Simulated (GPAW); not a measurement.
# TbSb (Fm-3m) in GPAW: single point with PBE

Aim: the single point of TbSb with PBE.

Program: GPAW 26.7.0. These are calculated values, not measurements. Logs are shortened: lines on timing, memory, paths and dates and some standing lists are left out, and cuts for length are marked. The log counts tension as positive stress, the text compression.

### Step 1. The structure

It takes space group Fm-3m (No. 225, cubic). Conventional cell: a = 6.170 Å, b = 6.170 Å, c = 6.170 Å, α = 90.00°, β = 90.00°, γ = 90.00°. Tb (site symmetry m-3m) has 6 Sb at 3.08 Å as nearest neighbours. Sb (site symmetry m-3m) has 6 Tb at 3.08 Å as nearest neighbours.

### Step 2. Single point, PBE, collinear spin, ferromagnetic start

run.py

```python
from ase import Atoms
from ase.dft.bandgap import bandgap
from ase.io import write
from ase.units import GPa
from gpaw import GPAW, PW

atoms = Atoms(['Tb', 'Sb'],
              cell=[[0.0, 3.085, 3.085],
                    [3.085, 0.0, 3.085],
                    [3.085, 3.085, 0.0]],
              scaled_positions=[[0.5, 0.5, 0.5],
                                [0.0, 0.0, 0.0]],
              pbc=True)
atoms.set_initial_magnetic_moments([7.5, 0.0])

calc = GPAW(mode=PW(800),
            xc='PBE',
            kpts={'size': (8, 8, 8), 'gamma': True},
            occupations={'name': 'fermi-dirac', 'width': 0.05},
            nbands=32,
            convergence={'density': 1e-05, 'energy': 1e-05},
            maxiter=150,
            txt='gpaw.txt')
atoms.calc = calc
energy = atoms.get_potential_energy()
forces = atoms.get_forces()
stress = atoms.get_stress()
calc.write('gs.gpw')
write('result.traj', atoms)
print(f'Energy: {energy:.6f} eV')
print('Forces (eV/A):')
print(forces.round(4))
print('Stress (GPa):', (stress / GPa).round(3))
print('Moments:', calc.get_magnetic_moments().round(3))
print('Fermi level:', round(calc.get_fermi_level(), 4), 'eV')
print(f'Gap: {bandgap(calc)[0]:.4f} eV, direct: {bandgap(calc, direct=True)[0]:.4f} eV')
```

Potentials or basis: GPAW PAW data sets (gpaw-data 1.2.1), pw.

On the command line:

```console
OMP_NUM_THREADS=1 python run.py
```

gpaw.txt:

```text
__  _  _
 | _ |_)|_||  |
 |__||  | ||/\| - 26.7.0

Input parameters:
  mode=PW(ecut=800.0),
  convergence={'density': 1e-05, 'energy': 1e-05},
  kpts=MonkhorstPack(size=(8, 8, 8), gamma=True),
  maxiter=150,
  nbands=32,
  occupations=Occupations(name='fermi-dirac', width=0.05),
  xc=XC(name='PBE')

Diagonalizing LCAO Hamiltonian
Converting LCAO to pw mode

                Tb

       Sb

Atoms  # Å, Bohr magnetons
|   | symbol |        x |        y |        z |    initial magnetic moments |
|---|--------|----------|----------|----------|-----------------------------|
| 0 |     Tb | 3.085000 | 3.085000 | 3.085000 | ( 0.0000,  0.0000,  7.5000) |
| 1 |     Sb | 0.000000 | 0.000000 | 0.000000 | ( 0.0000,  0.0000,  0.0000) |

Unit cell  # Å
| periodic |        x |        y |        z |  lengths |    angles |
|----------|----------|----------|----------|----------|-----------|
|      yes | 0.000000 | 3.085000 | 3.085000 | 4.362849 | 60.000000 |
|      yes | 3.085000 | 0.000000 | 3.085000 | 4.362849 | 60.000000 |
|      yes | 3.085000 | 3.085000 | 0.000000 | 4.362849 | 60.000000 |

Number of symmetries: 48
Symmetry operations  # r_c * U_cc + t_c -> r_c
|    | kind |            matrix            |
|----|------|------------------------------|
|  0 |  σ   |  1, 0, 0,  1, 0,-1,  1,-1, 0 |
|  1 |  C2  |  1, 0, 0,  1,-1, 0,  1, 0,-1 |
|  2 |  E   |  1, 0, 0,  0, 1, 0,  0, 0, 1 |
|  3 |  σ   |  1, 0, 0,  0, 0, 1,  0, 1, 0 |
|  4 |  C4  |  1, 0,-1,  1, 0, 0,  1,-1, 0 |
|  5 |  S6  |  1, 0,-1,  1,-1, 0,  1, 0, 0 |
|  6 |  σ   |  1, 0,-1,  0, 1,-1,  0, 0,-1 |
|  7 |  C3  |  1, 0,-1,  0, 0,-1,  0, 1,-1 |
|  8 |  S6  |  1,-1, 0,  1, 0, 0,  1, 0,-1 |
|  9 |  C4  |  1,-1, 0,  1, 0,-1,  1, 0, 0 |
| 10 |  C3  |  1,-1, 0,  0,-1, 1,  0,-1, 0 |
| 11 |  σ   |  1,-1, 0,  0,-1, 0,  0,-1, 1 |
| 12 |  σ   |  0, 1, 0,  1, 0, 0,  0, 0, 1 |
| 13 |  C4  |  0, 1, 0,  0, 1,-1, -1, 1, 0 |
| 14 |  C3  |  0, 1, 0,  0, 0, 1,  1, 0, 0 |
| 15 |  S6  |  0, 1, 0, -1, 1, 0,  0, 1,-1 |
| 16 |  C2  |  0, 1,-1,  1, 0,-1,  0, 0,-1 |
| 17 |  σ   |  0, 1,-1,  0, 1, 0, -1, 1, 0 |
| 18 |  S4  |  0, 1,-1,  0, 0,-1,  1, 0,-1 |
| 19 |  C4  |  0, 1,-1, -1, 1, 0,  0, 1, 0 |
| 20 |  C3  |  0, 0, 1,  1, 0, 0,  0, 1, 0 |
| 21 |  σ   |  0, 0, 1,  0, 1, 0,  1, 0, 0 |
| 22 |  S6  |  0, 0, 1,  0,-1, 1, -1, 0, 1 |
| 23 |  C4  |  0, 0, 1, -1, 0, 1,  0,-1, 1 |
| 24 |  S4  |  0, 0,-1,  1, 0,-1,  0, 1,-1 |
| 25 |  C3  |  0, 0,-1,  0, 1,-1,  1, 0,-1 |
| 26 |  C2  |  0, 0,-1,  0,-1, 0, -1, 0, 0 |
| 27 |  S6  |  0, 0,-1, -1, 0, 0,  0,-1, 0 |
| 28 |  S4  |  0,-1, 1,  1,-1, 0,  0,-1, 0 |
| 29 |  C4  |  0,-1, 1,  0, 0, 1, -1, 0, 1 |
| 30 |  C2  |  0,-1, 1,  0,-1, 0,  1,-1, 0 |
| 31 |  σ   |  0,-1, 1, -1, 0, 1,  0, 0, 1 |
| 32 |  C3  |  0,-1, 0,  1,-1, 0,  0,-1, 1 |
| 33 |  S6  |  0,-1, 0,  0, 0,-1, -1, 0, 0 |
| 34 |  S4  |  0,-1, 0,  0,-1, 1,  1,-1, 0 |
| 35 |  C2  |  0,-1, 0, -1, 0, 0,  0, 0,-1 |
| 36 |  C2  | -1, 1, 0,  0, 1, 0,  0, 1,-1 |
| 37 |  S6  | -1, 1, 0,  0, 1,-1,  0, 1, 0 |
| 38 |  S4  | -1, 1, 0, -1, 0, 1, -1, 0, 0 |
| 39 |  C3  | -1, 1, 0, -1, 0, 0, -1, 0, 1 |
| 40 |  S6  | -1, 0, 1,  0, 0, 1,  0,-1, 1 |
| 41 |  C2  | -1, 0, 1,  0,-1, 1,  0, 0, 1 |
| 42 |  C3  | -1, 0, 1, -1, 1, 0, -1, 0, 0 |
| 43 |  S4  | -1, 0, 1, -1, 0, 0, -1, 1, 0 |
| 44 |  C2  | -1, 0, 0,  0, 0,-1,  0,-1, 0 |
| 45 |  i   | -1, 0, 0,  0,-1, 0,  0, 0,-1 |
| 46 |  σ   | -1, 0, 0, -1, 1, 0, -1, 0, 1 |
| 47 |  C2  | -1, 0, 0, -1, 0, 1, -1, 1, 0 |

BZ-sampling:
  Number of BZ points: 512
  Number of IBZ points: 29

  Monkhorst-Pack size: [8, 8, 8]
  Monkhorst-Pack shift: [0.0625, 0.0625, 0.0625]

K-points  # in reciprocal-cell coordinates
|     |                                coordinates |     weight |
|-----|--------------------------------------------|------------|
|   0 | (  0.00000000,   0.00000000,   0.00000000) | 0.00195312 |
|   1 | (  0.12500000,   0.12500000,   0.00000000) | 0.01171875 |
|   2 | (  0.12500000,   0.12500000,   0.12500000) | 0.01562500 |
|   3 | (  0.25000000,   0.12500000,   0.12500000) | 0.02343750 |
|   4 | (  0.25000000,   0.25000000,   0.00000000) | 0.01171875 |
|   5 | (  0.25000000,   0.25000000,   0.12500000) | 0.04687500 |
|   6 | (  0.25000000,   0.25000000,   0.25000000) | 0.01562500 |
|   7 | (  0.37500000,   0.25000000,  -0.37500000) | 0.04687500 |
|   8 | (  0.37500000,   0.25000000,   0.12500000) | 0.04687500 |
|   9 | (  0.37500000,   0.25000000,   0.25000000) | 0.04687500 |
| ... |                                            |            |
|  28 | (  0.50000000,   0.50000000,   0.50000000) | 0.00781250 |

Plane wave coefficients: 3042
Cutoff: 800.0 eV

Spin-components: 2 (collinear spins)
Bands:           32
Projectors:      14
Spin-degeneracy: 1
Datatype:        complex128

Parallelization:
  kpt:    1
  domain: 1
  band:   1

Density:
  Valence electrons: 34.0
  Components: 2
  Grid points: [30 30 30]
  Charge: 0.0  # |e|

Potential:
  Grid points: [30 30 30]

species:
  Tb:
    name:    Terbium
    Z:       65.0
    valence: 19
    core:    46
    charge:  0.0  # [|e|]
    compensation charges:
      type: gauss
      rc: 0.35  # [Å]
      lmax: 2
    cutoffs:
      filter: 1.17  # [Å]
      core: 1.82  # [Å]
    projectors
    | kind |    occ | energy [eV] | rcut [Å] |
    |------|--------|-------------|----------|
    |   5s |  2.000 |     -47.485 |    1.164 |
    |   6s |  2.000 |      -3.705 |    1.164 |
    |   5p |  6.000 |     -24.831 |    1.164 |
    |   6p |  0.000 |      -1.172 |    1.164 |
    |   5d |  0.000 |      -1.301 |    1.164 |
    |   4f |  9.000 |      -3.024 |    1.164 |
    |    d |        |      25.911 |    1.164 |
    |    f |        |      24.187 |    1.164 |

    Using partial waves for Tb as LCAO basis

  Sb:
    name:    Antimony
    Z:       51.0
    valence: 15
    core:    36
    charge:  0.0  # [|e|]
    compensation charges:
      type: gauss
      rc: 0.36  # [Å]
      lmax: 2
    cutoffs:
      filter: 2.23  # [Å]
      core: 2.23  # [Å]
    projectors
    | kind |    occ | energy [eV] | rcut [Å] |
    |------|--------|-------------|----------|
    |   5s |  2.000 |     -12.815 |    1.154 |
    |   5p |  3.000 |      -4.830 |    1.233 |
    |   4d | 10.000 |     -33.514 |    1.196 |
    |    s |        |      14.396 |    1.154 |
    |    p |        |      22.381 |    1.233 |
    |    d |        |      -6.303 |    1.196 |

    Using partial waves for Sb as LCAO basis

Reference energy: -494896.804865  # eV

eigensolver:
  PPCG
  Converge bands: occupied
  niter=2

density mixing:
  MSR1-Mixer
  Pratt-step length: 0.05
  Maximum mixing coefficient: 0.75
  Old densities: 10
  SVD Regularization: 0.005
  Good broyden scale: 1.0
  Trust region scale: 1.0
  Backstep threshold: 4.0
  History deletion threshold: 6.0
  Fourier metric: weight=20.0, sigma=0.015

occupation numbers:
  Fermi-Dirac:
    width: 0.0500  # eV

poisson solver:
  ecut: 6400.0  # eV

xc functional:
  name: PBE with 2 nearest neighbor stencil

convergence criteria:
- Maximum integral of absolute [dens]ity change: 1e-05 electrons / valence electron
- Maximum [total energy] change in last 3 cyles: 1e-05 eV / valence electron
- Maximum integral of absolute [eigenst]ate change: 4e-08 eV^2 / valence electron
maximum number of iterations: 150

SCF iterations
|iter     | |      energy | eigst |  dens |  magmom |
|---------|-|-------------|-------|-------|---------|
|iter:   1| | -111.700667 | +0.59 |       |  +7.0840|
|iter:   2| |  -56.438599 | -0.72 | -0.21 |  +6.7298|
|iter:   3| | -510.654313 | +0.82 | -0.25 |  +2.3328|
|iter:   4| | -137.366964 | +0.50 | -0.08 |  +1.8665|
|iter:   5| | -115.052712 | +1.76 | -0.25 |  +1.8388|
|iter:   6| |  -12.131438 | +0.07 | -0.33 |  +0.3303|
|iter:   7| |  -12.607293 | -0.57 | -0.73 |  +1.9544|
|iter:   8| |  -17.006692 | -0.67 | -0.71 |  +2.3759|
|iter:   9| |  -12.773965 | -0.96 | -0.61 |  +3.1190|
|iter:  10| |  -12.824453 | -2.75 | -0.84 |  +2.8251|
|iter:  11| |  -14.128820 | -1.09 | -0.79 |  +4.4503|
|iter:  12| |  -14.527769 | -1.38 | -1.05 |  +4.7285|
|iter:  13| |  -16.306956 | -0.96 | -0.97 |  +5.7422|
|iter:  14| |  -30.323193 | -0.19 | -0.57 |  +4.6491|
|iter:  15| |  -13.286970 | -0.23 | -0.48 |  +3.8474|
|iter:  16| |  -13.911586 | -1.80 | -1.01 |  +5.0491|
|iter:  17| |  -14.067019 | -3.09 | -1.38 |  +5.6412|
|iter:  18| |  -14.073488 | -3.50 | -1.63 |  +5.8613|
|iter:  19| |  -14.061961 | -3.77 | -1.92 |  +5.9311|
|iter:  20| |  -14.057931 | -4.33 | -2.36 |  +5.9310|
|iter:  21| |  -14.057307 | -4.90 | -2.78 |  +5.9229|
|iter:  22| |  -14.057285 | -5.69 | -3.21 |  +5.9223|
|iter:  23| |  -14.057328c| -6.72 | -3.56 |  +5.9230|
|iter:  24| |  -14.057375c| -6.98 | -4.03 |  +5.9243|
|iter:  25| |  -14.057398c| -7.64c| -4.38 |  +5.9244|
|iter:  26| |  -14.057409c| -7.89c| -4.62 |  +5.9241|
|iter:  27| |  -14.057412c| -8.07c| -4.97 |  +5.9240|
|iter:  28| |  -14.057412c| -8.88c| -5.33c|  +5.9240|

Converged in 28 steps
Energy contributions relative to reference atoms: (reference = -494896.804865)

Energy contributions:
  Kinetic:         -56.725034
  Coulomb:          49.320252
  Zero:              1.767055
  External:          0.000000
  Xc:               -8.355477
  Entropy:          -0.128418
  Spinorbit:         0.000000
  ----------------------------
  Free energy:     -14.121622
  Extrapolated:    -14.057412

dipole moment: (-22.312538, -22.312538, -22.312538)  # |e|*Ang

Total magnetic moment: (0.000000, 0.000000, 5.924018)

Local magnetic moments
|        x |        y |         z |
|----------|----------|-----------|
| 0.000000 | 0.000000 |  5.776067 |  # Tb   0
| 0.000000 | 0.000000 | -0.008114 |  # Sb   1

Fermi level: 7.796
Eigenvalues  # (at kpt = [0.000, 0.000, 0.000])
| band index |      eig [eV] | occ [0-1] |      eig [eV] | occ [0-1] |
|------------|---------------|-----------|---------------|-----------|
|          0 |       -38.348 |     1.000 |       -35.748 |     1.000 |
|        ... |               |           |               |           |
|          7 |       -14.833 |     1.000 |       -12.970 |     1.000 |
|          8 |       -14.833 |     1.000 |       -12.970 |     1.000 |
|          9 |        -1.993 |     1.000 |        -1.920 |     1.000 |
|         10 |         3.415 |     1.000 |         7.414 |     1.000 |
|         11 |         3.415 |     1.000 |         7.414 |     1.000 |
|         12 |         3.415 |     1.000 |         7.414 |     1.000 |
[... 8 lines left out ...]
|         21 |         9.094 |     0.000 |         9.550 |     0.000 |
|         22 |         9.094 |     0.000 |         9.550 |     0.000 |
|        ... |               |           |               |           |
|         31 |        20.624 |     0.000 |        21.257 |     0.000 |

No gap
No difference between direct/indirect transitions

Forces  # eV/Ang
|        x |        y |       z |
|----------|----------|---------|
|  0.00000 |  0.00000 | 0.00000 |  # Tb   0
| -0.00000 | -0.00000 | 0.00000 |  # Sb   1

Stress tensor  # eV/Ang^3
|         x |         y |         z |
|-----------|-----------|-----------|
| -0.014581 |  0.000000 |  0.000000 |
|  0.000000 | -0.014581 | -0.000000 |
|  0.000000 | -0.000000 | -0.014581 |

# Writing to gs.gpw (mode='')
```

Run time: 6.4 min. Hardware: 1 thread of Arm Neoverse V1, shared host; peak memory 0.32 GiB.

What came out:

```
Free energy            : -14.1216 eV
Pressure               : 2.3 GPa
Band gap on the k mesh : none (metal or under the smearing width)
Net moment             : 5.92 μB per cell
Site moments           : Tb +5.78; Sb -0.01 μB
```

Caveat: one-centre terms of the f shell are cut off; the magnetic or orbital state may not be the lowest; spin-orbit coupling is left out, which moves the levels of the heavy elements; without U or exact exchange the f levels are misplaced, which can close gaps and shift moments and volumes. The state reached can hang on the start; a lower one may exist.
